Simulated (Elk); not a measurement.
## RbCl under changes of volume

One of the cells (35.796 Å³/atom); the others are scaled copies at fixed shape and fractional positions:

```
CELL_PARAMETERS angstrom
0.00000 3.29568 3.29568
3.29568 0.00000 3.29568
3.29568 3.29568 0.00000
ATOMIC_POSITIONS crystal
Rb 0.00000 0.00000 0.00000
Cl 0.50000 0.50000 0.50000
```

* Program: Elk 11.2.3 (patched build)
* Functional: PBE
* Potentials or basis: APW+lo converged
* rgkmax: 10
* k mesh: 7 × 7 × 7
* Occupations: fermi-dirac, width 0.05 eV
* Spin: no spin polarisation

```csv
volume (Å³/atom),energy over the lowest point (meV/atom),gap on the mesh (eV)
32.989,32.02,5.26
33.690,21.98,5.19
34.392,?,?
35.796,3.96,4.99
36.498,1.29,4.93
37.200,0.00,4.87
```

What does the run at 34.392 Å³/atom give?

Energy over the lowest point 14.11 meV/atom; gap on the mesh 5.12 eV.

Worked out: A Birch-Murnaghan fit of order 3 (a polynomial in V^(-2/3)) to the other rows has its minimum at 37.59 Å³/atom, just outside them, with B0 = V·E''(V) = 14.1 GPa and B' = 5.1. It gives 14.10 meV/atom at 34.392 Å³/atom, against the run's 14.11. A straight line through the other rows of the gap, of slope -3.25 eV per unit of ln V (its deformation potential), gives 5.12 eV, against the run's 5.12.

Energies are extrapolated to zero smearing.

Caveats: an odd mesh through Γ misses points on the zone boundary, where band edges often lie (some runs). Spin-orbit coupling on Rb is left out.

Run times: 6 timed runs behind this (PBE equation of state; inputs of 2 atoms) took 26 to 35 s of wall time each (median 30 s), on 4 threads of Arm Neoverse V1. Launch command: `OMP_NUM_THREADS=4 elk`. The hosts were shared with other jobs, which can slow a run.
